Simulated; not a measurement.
A run of the program is set up as follows.

Contents of input.yaml:

```yaml
crystal:
  lattice:
    - [0.0, 3.245, 3.245]
    - [3.245, 0.0, 3.245]
    - [3.245, 3.245, 0.0]
  atoms:
    - { symbol: La, position: [0.0, 0.0, 0.0] }
    - { symbol: Sb, position: [0.5, 0.5, 0.5] }
kpoints:
  mp_grid: { grid: [7, 7, 7] }
scf:
  occupations: { method: gaussian, width: 0.015 }
hamiltonian:
  xc: pbe
  pseudopotentials: { kind: all_electron, lapw: { basis_error: 0.001 } }
output:
  forces: true
  stress: true
  eigenvalues: true
```

Potentials or basis: all-electron LAPW, scalar-relativistic.

Launch:

```bash
$ dft run input.yaml --threads 2 --pin off --max-ram 6144MiB --backend cpu --events-out ev --progress --plain --runs-dir out
```

Question: Estimate the pressure.

Answer: 1.5 GPa.

Question: Predict the band gap on the k mesh.

Answer: None (metal or under the smearing width).

The run has no spin-orbit coupling, so splittings on La, Sb are missing.

Time and hardware: a run of the PBE single point behind this (2 atoms in its input) took 3.5 s (wall time) on 2 threads of Arm Neoverse V1, with a peak memory of 0.29 GiB. The host was shared, and the program was a development build.
